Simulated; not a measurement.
# Li$_{3}$Pb: frozen-core PAW against all-electron methods

```
Li Pb
1.0
     0.00000    3.34350    3.34350
     3.34350    0.00000    3.34350
     3.34350    3.34350    0.00000
Li Pb
3 1
Direct
  0.50000 0.50000 0.50000
  0.25000 0.25000 0.25000
  0.75000 0.75000 0.75000
  0.00000 0.00000 0.00000
```

Atom numbers follow the list: Li1, Li2, Li3, Pb4.

The cell is COD entry 1523128, as deposited and not checked against the literature; nothing was relaxed.

No spin–orbit coupling, which matters for the heavy atoms here.

Levels of theory: DFT, PBEsol, PAW with the program's default frozen-core files, scalar-relativistic; DFT, PBEsol, all-electron PAW with datasets made for the crystal, scalar-relativistic; DFT, PBEsol, all-electron LAPW, scalar-relativistic.

For PAW: a Γ-centred 11×11×11 k mesh, Fermi–Dirac smearing of 0.05 eV, cutoff 420 eV, no spin polarisation; the PAW files were made with PBE, and the program remakes their frozen cores for this functional. The crystal-made all-electron datasets (AE datasets) take a cutoff of 260 eV at this cell. LAPW targets a basis error of 1 meV/atom. The runs share mesh, smearing and spin set-up. Plane-wave (PAW) pressures include the program's estimate of the Pulay term.

Stress and pressure are positive in compression.

Levels count from the Fermi level.

```
                      quantity     PAW  AE datasets    LAPW
                pressure (GPa)   -0.79        -0.79   -0.79
highest filled level at Γ (eV)  -8.839       -8.839  -8.839
  lowest empty level at Γ (eV)   1.282        1.282   1.282
highest filled level at X (eV)  -1.318       -1.318  -1.318
  lowest empty level at X (eV)   1.082        1.082   1.082
```

PAW's pressure differs from the LAPW value by about 0.01 GPa or less. Datasets made for the crystal and LAPW share parts of one code, so their agreement isn't an independent check.

Cost: 3 timed runs behind this (inputs of 4 atoms) took 7 to 20 s of wall time each, on one thread of Intel Xeon 6975P-C (Granite Rapids). Launch command: `dft run input.yaml --threads 1 --pin off --max-ram 4096MiB --backend cpu --events-out ev --progress --plain --runs-dir out`. The hosts were shared, and the program was a development build.
